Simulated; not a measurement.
The system is NiO2.

```
CELL_PARAMETERS angstrom
2.43770 -1.40705 0.00000
2.43770 1.40705 0.00000
-1.60732 0.00000 4.52531
ATOMIC_POSITIONS crystal
Ni 0.00000 0.00000 0.00000
O 0.26200 0.26200 0.76900
O 0.73800 0.73800 0.23100
```

Program: an electronic-structure code. Alike in all runs: task density of states; potentials or basis all-electron LAPW, scalar-relativistic; spin collinear, ferromagnetic start; cell as given; k mesh 11 × 11 × 6; cutoff (eV) 417; smearing fermi-dirac 0.05 eV; basis error allowed 0.002 eV/atom. Hardware: 4 threads of AMD EPYC 9R45 96-Core Processor (Zen 5) (shared host).

Problem. Order these runs on this cell by their wall time, lowest first.
A. level PBEsol+U; U Ni d U = 6 eV
B. level PBEsol+U; U Ni d U = 8 eV
C. level PBEsol

Solution. C (18 s), A (41 s), B (190 s).

Caveats: forces of over 1 eV/Å show positions far from the minimum, so gaps and moduli don't describe the material at rest; the starting moments weren't kept; the magnetic state may not be the lowest (some runs); U is the effective U less J, on atomic orbitals that reach past the spheres (some runs); an odd mesh through Γ misses points on the zone boundary, where band edges often lie (some runs).
